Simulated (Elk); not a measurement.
## MnCl2: Kohn–Sham core eigenvalues

```
CELL_PARAMETERS angstrom
1.84300 1.06406 5.82333
-1.84300 1.06406 5.82333
0.00000 -2.12811 5.82333
ATOMIC_POSITIONS crystal
Mn 0.00000 0.00000 0.00000
Cl 0.25000 0.25000 0.25000
Cl 0.75000 0.75000 0.75000
```

Atom numbers follow the list: Mn1, Cl2, Cl3.

The geometry is COD entry 9009130, unchecked; take it as a test cell. Its inner coordinates are ideal values, not refined ones.

Semilocal functionals without U often leave such compounds metallic or with too small a gap, and the real magnetic order may differ.

Runs of this kind can end on a higher state of the open shell or of the magnetic order, so this needn't be the ground state of the method.

Theory: Elk 11.2.3 with local patches, DFT, PBE, all-electron APW+lo, Dirac cores, scalar-relativistic bands.

The runs use a Γ-centred 9×9×9 k mesh, Fermi–Dirac smearing of 0.0544 eV, R·Kmax = 8 on the mean sphere radius, lmax = 10, spin-polarised from start moments Mn1 up, ending with a cell moment of 5.00 μB; Elk's stock basis has no local orbital for empty d or f shells, so empty levels can lie too high; no run of a second program bears this one out, and levels, gaps and moments can depend on Elk's basis and start.

Levels are Kohn–Sham eigenvalues in eV below the valence-band top. Cores are solved by the Dirac equation on point nuclei, without Breit or QED terms; the bands are scalar-relativistic. These are initial-state values: measured binding energies are usually larger (except deep s levels of the heaviest atoms), while splittings and shifts carry over better.

Mn1 (sphere radius 2.34 bohr, 23.31 e inside): 1s 6421.2, 2s 736.21, 2p1/2 629.48, 2p3/2 619.04
Cl2 (sphere radius 2.14 bohr, 15.50 e inside): 1s 2744.0, 2s 245.66, 2p1/2 185.72, 2p3/2 184.02

Question: What are the spin–orbit splittings of the core shells of Mn1?

Answer: 2p 10.4 eV.

Run time: the Elk run behind this (3 atoms in its input) took 11 min (wall time) on one thread (processor not recorded).
